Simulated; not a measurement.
Runs of the program on FeSi2 (Linzhiite). Symmetry: P4/mmm, No. 123, tetragonal system. Conventional cell: a = 2.684 Å, b = 2.684 Å, c = 5.128 Å, α = 90.00°, β = 90.00°, γ = 90.00°. Fe (site symmetry 4/mmm) has 8 Si at 2.35 Å and 4 Fe at 2.68 Å as nearest neighbours. Si (site symmetry 4mm) has 4 Fe at 2.35 Å and 5 Si at 2.36 to 2.68 Å as nearest neighbours.

```tsv
U	gap on the mesh (eV)	pressure (GPa)	moment (μB)	relaxed volume (Å³/atom)
Fe d U = 3 eV	none	0.0	0.16	11.86
Fe d U = 1 eV	none	0.0	0.11	11.91
Fe d U = 5 eV	none	0.0	0.16	11.84
Fe d U = 2 eV	none	0.0	0.16	11.89
Fe d U = 4 eV	none	0.0	0.16	11.85
Fe d U = 6 eV	none	0.0	(b)	13.52
Fe d U = 8 eV	none	0.0	2.54	(a)
```

Alike in all rows: task relaxation of cell and atoms; level LDA+U; potentials or basis built-in PAW; spin collinear, ferromagnetic start; cell relaxed; k mesh 10 × 10 × 5; cutoff (eV) 420; smearing fermi-dirac 0.05 eV.

Question: Fill in the values left out.

Answer: (a) 14.47; (b) 2.14.

Caveats: the magnetic or orbital state may not be the lowest; the plane-wave basis is chosen anew once the cell has moved, so the energies of steps on either side of that aren't comparable; the PAW data sets come from PBE, with cores solved anew for the run's functional, which leaves a small shift of forces and pressure; the U is typed as a test and isn't derived for this compound; the starting moments weren't kept (some runs); the volume moved by over 15 % (some runs).

A gap of «none» marks a metal or a gap under the smearing width.

Runs at the PBE level aren't shown here.

Time and hardware: 7 timed runs behind this (LDA+U cell relaxation; inputs of 3 atoms) took 37 s to 1.7 min of wall time each (median 52 s), on 2 threads of Arm Neoverse V2. Launch command: `dft run input.yaml --threads 2 --pin off --max-ram 5632MiB --backend cpu --events-out ev --progress --plain --runs-dir out`. The hosts were shared, and the program was a development build.
